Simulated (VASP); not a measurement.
This VASP 6.6.1 run on TiNi needs a look.

INCAR

```
PREC     = Accurate       # precision mode
ENCUT    = 600            # plane-wave cutoff, eV
EDIFF    = 1E-6           # SCF threshold, eV
ISMEAR   = 1              # smearing method
SIGMA    = 0.1            # smearing width, eV
LREAL    = F              # projectors in reciprocal space
LASPH    = T              # aspherical terms in the spheres
NELM     = 53             # most SCF steps
ALGO     = Normal         # electronic algorithm
ISIF     = 2              # what is computed and relaxed
LWAVE    = F              # write WAVECAR
LCHARG   = F              # write CHGCAR
ISPIN    = 2              # spin polarisation
MAGMOM   = 0 0            # initial moments
LORBIT   = 11             # projections on sites
LMAXMIX  = 4              # l up to which the mixer works
LDAU     = T              # DFT+U
LDAUTYPE = 2            
LDAUL    = 2 2            # shell
LDAUU    = 7 6.2          # U, eV
LDAUJ    = 0 0          
LDAUPRINT= 1            
METAGGA  = R2SCAN         # meta-GGA
LMIXTAU  = T            
IVDW     = 12             # dispersion correction
VDW_S6   = 1.0          
VDW_S8   = 0.78981345   
VDW_A1   = 0.49484001   
VDW_A2   = 5.73083694   
LHYPERFINE= T            
NUPDOWN  = 40             # fixed moment
```

Contents of KPOINTS:

```
regular mesh
0
Gamma
  9 9 9
```

The input POSCAR:

```
TiNi
1.0
    2.9880661300      0.0000000000      0.0000000000
    0.0000000000      2.9880661300      0.0000000000
    0.0000000000      0.0000000000      2.9880661300
Ni Ti
1 1
Direct
    0.0000000000      0.0000000000      0.0000000000
    0.5000000000      0.5000000000      0.5000000000
```

Potentials or basis: VASP PAW PBE potentials, release 64 (Ni_sv_GW, Ti_sv_GW).

The run is started by

```bash
$ cat potpaw_PBE.64/Ni_sv_GW/POTCAR potpaw_PBE.64/Ti_sv_GW/POTCAR > POTCAR
$ mpirun -np 1 vasp_std > vasp.out
```

OUTCAR:

```text
PREC = Accurate
   ENCUT = 600
   EDIFF = 1E-6
   ISMEAR = 1
   LREAL = F
   LASPH = T
   NELM = 53
   ISIF = 2
   ISPIN = 2
   LORBIT = 11
   METAGGA = R2SCAN
   IVDW = 12
   VDW_S6 = 1.0
   VDW_S8 = 0.78981345
   VDW_A1 = 0.49484001
   VDW_A2 = 5.73083694
   NUPDOWN = 40
     VDW_S6 = 1
     VDW_S8 = 0.79
     VDW_A1 = 0.495
     VDW_A2 = 5.731
[... 237 lines left out ...]

atom =   2  type =  2  l = 2

 onsite density matrix

spin component  1

  0.2299  0.0000  0.0000  0.0000  0.0000
  0.0000  0.2299  0.0000  0.0000  0.0000
  0.0000  0.0000  0.2299  0.0000  0.0000
  0.0000  0.0000  0.0000  0.2299  0.0000
  0.0000  0.0000  0.0000  0.0000  0.2299

spin component  2

  0.2299  0.0000  0.0000  0.0000  0.0000
  0.0000  0.2299  0.0000  0.0000  0.0000
  0.0000  0.0000  0.2299  0.0000  0.0000
  0.0000  0.0000  0.0000  0.2299  0.0000
  0.0000  0.0000  0.0000  0.0000  0.2299

 occupancies and eigenvectors

  o =  0.2299  v =  1.0000  0.0000  0.0000  0.0000  0.0000  0.0000  0.0000  0.0000  0.0000  0.0000      0.0000  0.0000  0.0000  0.0000  0.0000  0.0000  0.0000  0.0000  0.0000  0.0000
  o =  0.2299  v =  0.0000  1.0000  0.0000  0.0000  0.0000  0.0000  0.0000  0.0000  0.0000  0.0000      0.0000  0.0000  0.0000  0.0000  0.0000  0.0000  0.0000  0.0000  0.0000  0.0000
  o =  0.2299  v =  0.0000  0.0000  1.0000  0.0000  0.0000  0.0000  0.0000  0.0000  0.0000  0.0000      0.0000  0.0000  0.0000  0.0000  0.0000  0.0000  0.0000  0.0000  0.0000  0.0000
  o =  0.2299  v =  0.0000  0.0000  0.0000  1.0000  0.0000  0.0000  0.0000  0.0000  0.0000  0.0000      0.0000  0.0000  0.0000  0.0000  0.0000  0.0000  0.0000  0.0000  0.0000  0.0000
  o =  0.2299  v =  0.0000  0.0000  0.0000  0.0000  1.0000  0.0000  0.0000  0.0000  0.0000  0.0000      0.0000  0.0000  0.0000  0.0000  0.0000  0.0000  0.0000  0.0000  0.0000  0.0000
  o =  0.2299  v =  0.0000  0.0000  0.0000  0.0000  0.0000  1.0000  0.0000  0.0000  0.0000  0.0000      0.0000  0.0000  0.0000  0.0000  0.0000  0.0000  0.0000  0.0000  0.0000  0.0000
  o =  0.2299  v =  0.0000  0.0000  0.0000  0.0000  0.0000  0.0000  1.0000  0.0000  0.0000  0.0000      0.0000  0.0000  0.0000  0.0000  0.0000  0.0000  0.0000  0.0000  0.0000  0.0000
  o =  0.2299  v =  0.0000  0.0000  0.0000  0.0000  0.0000  0.0000  0.0000  1.0000  0.0000  0.0000      0.0000  0.0000  0.0000  0.0000  0.0000  0.0000  0.0000  0.0000  0.0000  0.0000
  o =  0.2299  v =  0.0000  0.0000  0.0000  0.0000  0.0000  0.0000  0.0000  0.0000  1.0000  0.0000      0.0000  0.0000  0.0000  0.0000  0.0000  0.0000  0.0000  0.0000  0.0000  0.0000
  o =  0.2299  v =  0.0000  0.0000  0.0000  0.0000  0.0000  0.0000  0.0000  0.0000  0.0000  1.0000      0.0000  0.0000  0.0000  0.0000  0.0000  0.0000  0.0000  0.0000  0.0000  0.0000
```

On the terminal:

```text
POSCAR found type information on POSCAR NiTi
 POSCAR found :  2 types and       2 ions
 scaLAPACK will be used
 -----------------------------------------------------------------------------
|                                                                             |
|                                                                             |
|     You enforced a specific xc type in the INCAR file but a different       |
|     I HOPE YOU KNOW WHAT YOU ARE DOING!                                     |
|                                                                             |
 -----------------------------------------------------------------------------

 LDA part: xc-table for (None), standard interpolation
 POSCAR, INCAR and KPOINTS ok, starting setup
 FFT: planning ... GRIDC
 FFT: planning ... GRID_SOFT
 FFT: planning ... GRID
 WAVECAR not read
 entering main loop
```

**Question.** How did it end, and where is the flaw?

**Answer.** The run was cut off at its time limit. The input holds a flaw that was put in on purpose: moment fixed beyond the electrons at hand (ISPIN = 2; NUPDOWN = 40).

Cost: the VASP run behind this (2 atoms in its input) was stopped at its time limit after 6 min of wall time on one MPI rank of Intel Xeon 6975P-C (Granite Rapids). The host was shared with other jobs, which can slow a run.
